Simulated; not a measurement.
Crystal: MgAu.

```
CELL_PARAMETERS angstrom
3.25900 0.00000 0.00000
0.00000 3.25900 0.00000
0.00000 0.00000 3.25900
ATOMIC_POSITIONS crystal
Au 0.00000 0.00000 0.00000
Mg 0.50000 0.50000 0.50000
```

Base run:

| Item | Value |
| --- | --- |
| Program | unnamed code |
| Functional | PBEsol |
| Potentials or basis | all-electron LAPW, scalar-relativistic |
| Cutoff | 206 eV |
| Density cutoff | 826 eV |
| Basis error allowed | 0.001 eV/atom |
| k mesh | 8 × 8 × 8 |
| Occupations | fermi-dirac, width 0.05 eV |
| Spin | no spin polarisation |

Its results: pressure 0.2 GPa.

Task: The run is repeated on the same cell with these changes: functional from PBEsol to LDA. What comes out?

Result: Pressure -3.1 GPa.

LDA binds more tightly than PBEsol, so the same cell stands under less pressure.

Not every run made on this cell is shown here.

Wall times with 2 atoms in the input: PBEsol single point, 10 s on one thread of AMD EPYC 7R43 (Zen 3); LDA band structure, 11 s on one thread of Arm Neoverse V1. This isn't a like-for-like benchmark. The hosts were shared with other jobs. The program was a development build.
